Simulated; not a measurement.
I-127 nuclear quadrupole resonance in BaPdI4O12

Cell: a computed structure from the Materials Project (it need not be an observed phase), atoms as given.

```cif
data_structure
_symmetry_space_group_name_H-M 'P 1'
_symmetry_Int_Tables_number 1
_cell_length_a 6.0196
_cell_length_b 7.5158
_cell_length_c 8.1809
_cell_angle_alpha 105.450
_cell_angle_beta 94.581
_cell_angle_gamma 112.855
_cell_volume 321.66
loop_
_atom_site_label
_atom_site_type_symbol
_atom_site_fract_x
_atom_site_fract_y
_atom_site_fract_z
_atom_site_occupancy
Ba1 Ba 0.02548 0.74379 0.75436 1
Pd2 Pd 0.25601 0.74159 0.22610 1
I3 I 0.33073 0.38466 0.92472 1
I4 I 0.33240 0.44200 0.44346 1
I5 I 0.63524 0.08811 0.60128 1
I6 I 0.71204 0.04706 0.09312 1
O7 O 0.14280 0.53369 0.98672 1
O8 O 0.44973 0.38971 0.13823 1
O9 O 0.05824 0.13865 0.84525 1
O10 O 0.11665 0.52897 0.34470 1
O11 O 0.20060 0.45026 0.63920 1
O12 O 0.60959 0.68309 0.52652 1
O13 O 0.32250 0.95451 0.45676 1
O14 O 0.65739 0.34468 0.63238 1
O15 O 0.50656 0.05071 0.79291 1
O16 O 0.37550 0.95302 0.10286 1
O17 O 0.84198 0.08594 0.31619 1
O18 O 0.72067 0.80624 0.97929 1
```

Atoms are numbered from 1 in the order listed; like atoms form one site, named after its first atom.

Computed with an electronic-structure code: DFT, PBE, plane waves and PAW, scalar-relativistic, 420 eV cutoff, Γ-centred 4×4×3 k-points, Fermi–Dirac smearing 0.02 eV.

I-127: I = 5/2, Q = -688.2 mb (year-2017 value). Static lattice, zero field.

**Question.** At which frequencies do the I-127 NQR lines lie?

**Answer.** For I = 5/2 and η = 0 the lines are 3|C_Q|/20 and twice that; η pulls their ratio below 2.

```
site  atoms  V_zz (10²¹ V/m²)  C_Q (MHz)     η  line frequencies (MHz)
  I3      3             -48.3        804  0.11            122.3, 240.6
  I4      4             -50.4        839  0.02            125.9, 251.8
  I5      5             -46.4        772  0.05            116.0, 231.4
  I6      6             -48.9        813  0.18            126.3, 242.3
```

At I3, I4, I5 and I6 V_zz stands upright on the plane through its three neighbours (within 6°) in each case.

Without spin–orbit coupling the gradients at and beside I can be off by some per cent, at some sites by more.

Run time: the run behind this (18 atoms in its input) took 2.1 min on one thread of Intel Xeon Platinum 8259CL (Skylake/Cascade Lake). The command was `dft run input.yaml --threads 1 --pin off --max-ram 2560MiB --backend cpu --events-out ev --progress --plain --runs-dir out`. The host was shared with other jobs. The program was a development build.
